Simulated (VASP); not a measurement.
# TiGa (P4/mmm) in VASP: electric field gradients with r2SCAN

Aim: the electric field gradients of TiGa with r2SCAN.

Everything below comes from runs of VASP 6.6.1. Logs are shortened: lines on timing, memory, paths and dates and some standing lists are left out, and cuts for length are marked.

## Step 1: The cell of the first run

It takes space group P4/mmm (No. 123, tetragonal). Conventional cell: a = 2.814 Å, b = 2.814 Å, c = 3.979 Å, α = 90.00°, β = 90.00°, γ = 90.00°. Around Ti (site symmetry 4/mmm) lie 8 Ga at 2.81 Å and 4 Ti at 2.81 Å. Around Ga (site symmetry 4/mmm) lie 8 Ti at 2.81 Å and 4 Ga at 2.81 Å.

The cell comes from a database or a generator and needn't be the stable form of this composition.

## Step 2: Electric field gradients, r2SCAN (volume scaled by 1.02, PAW files)

File POSCAR:

```
TiGa
1.0
    2.8144776269      0.0000000000      0.0000000000
    0.0000000000      2.8144776269      0.0000000000
    0.0000000000      0.0000000000      3.9790668493
Ti Ga
1 1
Direct
    0.5000000000      0.5000000000      0.5000000000
    0.0000000000      0.0000000000      0.0000000000
```

File INCAR.step1:

```
SYSTEM = TiGa
ALGO = Normal ; EDIFF = 1E-4
ENCUT = 520 ; GGA = PE
ISMEAR = -1 ; LASPH = .TRUE.
LCHARG = .FALSE. ; LREAL = .FALSE.
LWAVE = .TRUE. ; NBANDS = 20
NELM = 100 ; PREC = Accurate
SIGMA = 0.05
```

File INCAR.step2:

```
SYSTEM = TiGa
ALGO = Normal ; EDIFF = 1E-8
ENCUT = 520 ; ISIF = 2
ISMEAR = -1 ; ISTART = 1
LASPH = .TRUE. ; LCHARG = .FALSE.
LEFG = .TRUE. ; LMIXTAU = .TRUE.
LREAL = .FALSE. ; LWAVE = .FALSE.
METAGGA = R2SCAN ; NBANDS = 20
NELM = 100 ; PREC = Accurate
SIGMA = 0.05
```

File KPOINTS:

```
k-points
0
G
  15 15 10
  0 0 0
```

Potentials or basis: VASP PAW PBE potentials, release 64 (Ti_sv, Ga_d).

Run with:

```bash
$ cat potpaw_PBE.64/Ti_sv/POTCAR potpaw_PBE.64/Ga_d/POTCAR > POTCAR
$ cp INCAR.step1 INCAR
$ mpirun -np 1 vasp_std > vasp.out
$ cp INCAR.step2 INCAR
$ mpirun -np 1 vasp_std > vasp.out
```

OUTCAR:

```text
SYSTEM = TiGa
   EDIFF = 1E-8
   ENCUT = 520
   ISIF = 2
   ISMEAR = -1
   ISTART = 1
   LASPH = .TRUE.
   LREAL = .FALSE.
   METAGGA = R2SCAN
   NELM = 100
   PREC = Accurate

 ion  position               nearest neighbor table
   1  0.500  0.500  0.500-   2 2.81   2 2.81   2 2.81   2 2.81   2 2.81   2 2.81   2 2.81   2 2.81

   2  0.000  0.000  0.000-   1 2.81   1 2.81   1 2.81   1 2.81   1 2.81   1 2.81   1 2.81   1 2.81

  LATTYP: Found a simple tetragonal cell.
 ALAT       =     2.8144776269
 C/A-ratio  =     1.4137852123

  Lattice vectors:

 A1 = (   2.8144776269,   0.0000000000,   0.0000000000)
 A2 = (   0.0000000000,   2.8144776269,   0.0000000000)
 A3 = (   0.0000000000,   0.0000000000,   3.9790668493)

Analysis of symmetry for initial positions (statically):
=====================================================================
 Subroutine PRICEL returns:
 Original cell was already a primitive cell.

 Routine SETGRP: Setting up the symmetry group for a
 simple tetragonal supercell.

 Subroutine GETGRP returns: Found 16 space group operations
 (whereof 16 operations were pure point group operations)
 out of a pool of 16 trial point group operations.

The static configuration has the point symmetry D_4h.

Analysis of symmetry for dynamics (positions and initial velocities):
=====================================================================
 Subroutine PRICEL returns:
 Original cell was already a primitive cell.

 Routine SETGRP: Setting up the symmetry group for a
 simple tetragonal supercell.

 Subroutine GETGRP returns: Found 16 space group operations
 (whereof 16 operations were pure point group operations)
 out of a pool of 16 trial point group operations.

The dynamic configuration has the point symmetry D_4h.

 Subroutine INISYM returns: Found 16 space group operations
 (whereof 16 operations are pure point group operations),
 and found     1 'primitive' translations

----------------------------------------------------------------------------------------

                                     Primitive cell

  volume of cell :      31.5193

  direct lattice vectors                    reciprocal lattice vectors
     2.814477627  0.000000000  0.000000000     0.355305720  0.000000000  0.000000000
     0.000000000  2.814477627  0.000000000     0.000000000  0.355305720  0.000000000
     0.000000000  0.000000000  3.979066849     0.000000000  0.000000000  0.251315205

  length of vectors
     2.814477627  2.814477627  3.979066849     0.355305720  0.355305720  0.251315205

  position of ions in fractional coordinates (direct lattice)
     0.500000000  0.500000000  0.500000000
     0.000000000  0.000000000  0.000000000

  ion indices of the primitive-cell ions
   primitive index   ion index
                 1           1
                 2           2

----------------------------------------------------------------------------------------

 KPOINTS: k-points

Automatic generation of k-mesh.
 Grid dimensions read from file:
 generate k-points for:   15   15   10

 Generating k-lattice:

  Cartesian coordinates                     Fractional coordinates (reciprocal lattice)
     0.023687048  0.000000000  0.000000000     0.066666667  0.000000000  0.000000000
     0.000000000  0.023687048  0.000000000     0.000000000  0.066666667  0.000000000
     0.000000000  0.000000000  0.025131520     0.000000000  0.000000000  0.100000000

  Length of vectors
     0.023687048  0.023687048  0.025131520

  Shift w.r.t. Gamma in fractional coordinates (k-lattice)
     0.000000000  0.000000000  0.000000000

 Subroutine IBZKPT returns following result:
 ===========================================

 Found    216 irreducible k-points:

 Following reciprocal coordinates:
            Coordinates               Weight
  0.000000  0.000000  0.000000      1.000000
  0.066667  0.000000  0.000000      4.000000
  0.133333  0.000000  0.000000      4.000000
  0.200000  0.000000  0.000000      4.000000
  0.266667  0.000000  0.000000      4.000000
  0.333333  0.000000  0.000000      4.000000
[... 16 lines left out ...]
  0.266667  0.200000  0.000000      8.000000
  0.333333  0.200000  0.000000      8.000000
 [... further k-points ...]
   k-points           NKPTS =    216   k-points in BZ     NKDIM =    216   number of bands    NBANDS=     20
   number of dos      NEDOS =    301   number of ions     NIONS =      2
   total plane-waves  NPLWV =  17280
   dimension x,y,z NGX =    24 NGY =   24 NGZ =   30
   dimension x,y,z NGXF=    48 NGYF=   48 NGZF=   60
   ions per type =               1   1
   NGX,Y,Z   is equivalent  to a cutoff of  14.18, 14.18, 12.53 a.u.
   NGXF,Y,Z  is equivalent  to a cutoff of  28.35, 28.35, 25.07 a.u.
 SYSTEM =  TiGa
   PREC   = accura    normal or accurate (medium, high low for compatibility)
   ISTART =      1    job   : 0-new  1-cont  2-samecut
   ICHARG =      0    charge: 1-file 2-atom 10-const
   ISPIN  =      1    spin polarized calculation?
   LNONCOLLINEAR =      F non collinear calculations
   LSORBIT =      F    spin-orbit coupling
   LASPH  =      T    aspherical Exc in radial PAW
   ENCUT  =  520.0 eV  38.22 Ry    6.18 a.u.   5.23  5.23  7.40*2*pi/ulx,y,z
   NELM   =    100;   NELMIN=  2; NELMDL=  0     # of ELM steps
   EDIFF  = 0.1E-07   stopping-criterion for ELM
   LREAL  =      F    real-space projection
   EDIFFG = 0.1E-06   stopping-criterion for IOM
   NSW    =      0    number of steps for IOM
   IBRION =     -1    ionic relax: 0-MD 1-quasi-New 2-CG
   NFREE  =      0    steps in history (QN), initial steepest desc. (CG)
   ISIF   =      2    stress and relaxation
   ISYM   =      2    0-nonsym 1-usesym 2-fastsym
   POTIM  = 0.5000    time-step for ionic-motion
   TEBEG  =    0.0;   TEEND  =   0.0 temperature during run
   PSTRESS=    0.0 pullay stress
   NELECT =      25.0000    total number of electrons
   NUPDOWN=      -1.0000    fix difference up-down
   EMIN   =  10.00;   EMAX   =-10.00  energy-range for DOS
   EFERMI =   0.00;   METHOD = LEGACY
   ISMEAR =    -1;   SIGMA  =   0.05  broadening in eV -4-tet -1-fermi 0-gaus
   EFERMI_NEDOS =   21; number of points for ismear=-14 and -15
   IALGO  =     38    algorithm
   IMIX   =      4    mixing-type and parameters
     AMIX     =   0.40;   BMIX     =  1.00
     AMIX_MAG =   1.60;   BMIX_MAG =  1.00
  volume/ion in A,a.u.               =      15.76       106.35
  Fermi-wavevector in a.u.,A,eV,Ry     =   1.515407  2.863704 31.245203  2.296458
  Thomas-Fermi vector in A             =   2.624935
   LORBIT       =      0    0 simple, 1 ext, 2 COOP (PROOUT), +10 PAW based schemes
   METAGGA = R2SCAN    functional components
   LHFCALC =     F    Hartree Fock is set to
   AEXX    =    0.0000 exact exchange contribution
   IVDW    =     0    specifies the selected vdW correction
   LEPSILON=     F    determine dielectric tensor
   LRPA    =     F    only Hartree local field effects (RPA)
 non-spin polarized calculation
  energy-cutoff  :      520.00
  volume of cell :       31.52
 maximum number of plane-waves:       880
 NGX is ok and might be reduce to    24
   NGX = 11   NGY = 11   NGZ = 15

 number of electron      24.9999986 magnetization

 Free energy of the ion-electron system (eV)
  ---------------------------------------------------
  ext. energy  EPLUGINS =         0.00000000
  ---------------------------------------------------
  free energy    TOTEN  =       -25.46314859 eV

  energy without entropy =      -25.45247594  energy(sigma->0) =      -25.45781226

 E-fermi :   8.2226     XC(G=0): -13.0888

 val. band max:        8.2219332674   @ k =   0.2000   0.0000   0.3000
 cond. band min:       8.2232490606   @ k =   0.3333   0.1333   0.4000
 fundamental gap:      0.0013157932
 Fermi energy:         8.2226276652

 k-point     1 :       0.0000    0.0000    0.0000
  band No.  band energies     occupation
      1     -50.8910      2.00000
      2     -26.2856      2.00000
      3     -25.7700      2.00000
      4     -25.7700      2.00000
      5      -7.1479      2.00000
      6      -6.9647      2.00000
[... 12 lines left out ...]
     19      16.5331      0.00000
     20      21.0853      0.00000
[... 507 lines left out ...]
 k-point    24 :       0.3333    0.2000    0.0000
  band No.  band energies     occupation
      1     -50.8213      2.00000
      2     -26.2185      2.00000
      3     -26.1405      2.00000
      4     -25.9116      2.00000
      5      -6.9120      2.00000
      6      -6.8941      2.00000
[... 12 lines left out ...]
     19      16.0697      0.00000
     20      19.8356      0.00000

 [... further k-points ...]

------------------------ aborting loop because EDIFF is reached ----------------------------------------

  FORCE on cell =-STRESS in cart. coord.  units (eV):
  Direction    XX          YY          ZZ          XY          YZ          ZX
  --------------------------------------------------------------------------------------
  -------------------------------------------------------------------------------------
  Total       -0.4218485     -0.4218485     -0.4319179      0.0000000      0.0000000      0.0000000
  in kB      -21.4432323    -21.4432323    -21.9550750      0.0000000      0.0000000      0.0000000
  external PRESSURE =     -21.6138466 kB  Pullay stress =       0.0000000 kB

 VOLUME and BASIS-vectors are now :
 -----------------------------------------------------------------------------
  energy-cutoff  :      520.00
  volume of cell :       31.52
      direct lattice vectors                 reciprocal lattice vectors
     2.814477627  0.000000000  0.000000000     0.355305720  0.000000000  0.000000000
     0.000000000  2.814477627  0.000000000     0.000000000  0.355305720  0.000000000
     0.000000000  0.000000000  3.979066849     0.000000000  0.000000000  0.251315205

 POSITION                                       TOTAL-FORCE (eV/Angst)
 -----------------------------------------------------------------------------------
      1.40724      1.40724      1.98953         0.000000      0.000000      0.000000
      0.00000      0.00000      0.00000         0.000000      0.000000      0.000000
 -----------------------------------------------------------------------------------
    total drift:                                0.000000      0.000000     -0.000000

  FREE ENERGIE OF THE ION-ELECTRON SYSTEM (eV)
  ---------------------------------------------------
  free  energy   TOTEN  =       -25.4631485887 eV

  energy  without entropy=      -25.4524759410  energy(sigma->0) =      -25.45781226

 Electric field gradients (V/A^2)
---------------------------------------------------------------------
 ion       V_xx      V_yy      V_zz      V_xy      V_xz      V_yz
---------------------------------------------------------------------
   1     -13.903   -13.903    27.806    -0.000     0.000     0.000
   2      39.615    39.615   -79.231    -0.000     0.000    -0.000
---------------------------------------------------------------------

 Electric field gradients after diagonalization (V/A^2)
 (convention: |V_zz| > |V_xx| > |V_yy|)
----------------------------------------------------------------------
 ion       V_xx      V_yy      V_zz     asymmetry (V_yy - V_xx)/ V_zz
----------------------------------------------------------------------
   1     -13.903   -13.903    27.806       0.000
   2      39.615    39.615   -79.231       0.000
----------------------------------------------------------------------

           NMR quadrupolar parameters

 Cq : quadrupolar parameter    Cq=e*Q*V_zz/h
 eta: asymmetry parameters     (V_yy - V_xx)/ V_zz
 Q  : nuclear electric quadrupole moment in mb (millibarn)
----------------------------------------------------------------------
 ion       Cq(MHz)       eta       Q (mb)
----------------------------------------------------------------------
   1       0.067       0.000       1.000
   2      -0.192       0.000       1.000
----------------------------------------------------------------------
```

Run time: 6.8 min. Hardware: 1 thread of Intel Xeon Platinum 8488C (Sapphire Rapids), shared host; peak memory 0.27 GiB.

What came out:

- Free energy: -25.4631 eV
- Pressure: -2.2 GPa
- Band gap on the k mesh: none (metal or under the smearing width)

Levels at points of the mesh, in eV from the Fermi level:
| k point | band 9 | band 10 | band 11 | band 12 | band 13 | band 14 | band 15 | band 16 | band 17 | band 18 |
| --- | --- | --- | --- | --- | --- | --- | --- | --- | --- | --- |
| (0.00, 0.00, 0.00) | -14.95 | -10.77 | -1.75 | -1.04 | -0.63 | 2.38 | 2.38 | 3.59 | 6.90 | 8.31 |
| (0.00, 0.00, 0.50) | -14.95 | -9.33 | -5.89 | -0.98 | 0.72 | 1.78 | 1.78 | 3.59 | 10.92 | 10.92 |

Electric field gradients, principal values (V/Å²):
```csv
atom,Vxx,Vyy,Vzz
1 Ti,-13.903,-13.903,27.806
2 Ga,39.615,39.615,-79.231
```

Caveat: the PAW data sets were made with another functional, which shifts forces and pressure a little.
